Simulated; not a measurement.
Runs of the program on CuCl. It takes space group P6_3mc (No. 186, hexagonal). Conventional cell: a = 3.910 Å, b = 3.910 Å, c = 6.420 Å, α = 90.00°, β = 90.00°, γ = 120.00°. Around Cu (site symmetry 3m) lie 4 Cl at 2.38 to 2.47 Å. Cl (site symmetry 3m) has 4 Cu at 2.38 to 2.47 Å as nearest neighbours.

```tsv
screening (1/Å)	gap on the mesh (eV)	pressure (GPa)	largest force (eV/Å)
0.15	2.49	-1.8	0.07
0.1	2.66	(a)	0.07
0.2	(b)	-1.8	0.07
0.3	2.06	-1.8	0.07
```

Alike in all rows: task single point; level HSE06 form with a typed share of exact exchange; potentials or basis built-in PAW; no spin polarisation; cell as given; k mesh 4 × 4 × 2; cutoff (eV) 420; smearing fermi-dirac 0.05 eV; the mesh is coarse, so values aren't converged.

Problem. Estimate the missing entries.

Solution. (a) -1.9; (b) 2.33.

Caveats: all runs use coarse meshes; the PAW data sets come from PBE, with cores solved anew for the run's functional, which leaves a small shift of forces and pressure; the thresholds are loose for stress.

Cost: 4 timed runs behind this (inputs of 4 atoms) needed 16 s of wall time each, on 2 threads of Arm Neoverse V2. Launch command: `dft run input.yaml --threads 2 --pin off --max-ram 5632MiB --backend cpu --events-out ev --progress --plain --runs-dir out`. The hosts were shared, so the times are rough. The program was a development build.
